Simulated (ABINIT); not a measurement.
Crystal: AlIr.

```
Ir Al
1.0
     2.99455    0.00000    0.00000
     0.00000    2.99455    0.00000
     0.00000    0.00000    2.99455
Ir Al
1 1
Direct
  0.50000 0.50000 0.50000
  0.00000 0.00000 0.00000
```

The cell comes from a database or a generator and needn't be the stable form of this composition.

```yaml
Program: ABINIT 10.8.3 (patched build)
Task: single point
Functional: PBE
Potentials_or_basis: JTH PAW PBE v2.0
Cutoff: 435 eV
k_mesh: 9 × 9 × 9
Occupations: fermi-dirac, width 0.05 eV
Spin: no spin polarisation
```

On this cell: pressure 4.7 GPa; largest force zero by symmetry; band gap on the k mesh none (metal or under the smearing width).

The same run follows on a disturbed copy (atoms moved at random, drawn with an rms of 0.05 Å):

```
CELL_PARAMETERS angstrom
2.99455 0.00000 0.00000
0.00000 2.99455 0.00000
0.00000 0.00000 2.99455
ATOMIC_POSITIONS crystal
Ir 0.51315 0.50354 0.48606
Al 0.01366 0.99960 0.00045
```

Task: What changes?

Result: The energy (extrapolated to zero smearing) moves by +4.0 meV/atom; pressure 4.8 GPa; largest force 0.340 eV/Å; band gap on the k mesh none (metal or under the smearing width).

Forces in eV/Å, atoms in the order of the input:
```
Ir   0.011 -0.090  0.328
Al  -0.011  0.090 -0.328
```

Stress tensor (GPa, compression positive):
```
 4.85 -0.01  0.01
-0.01  4.93 -0.10
 0.01 -0.10  4.74
```

Of two timed runs behind this (PBE single point; inputs of 2 atoms), the shorter needed 8.2 s of wall time and the longer 60 s, on one thread of Arm Neoverse V2. Launch command: `abinit run.abi > log 2>&1`. The hosts were shared, so the times are rough.
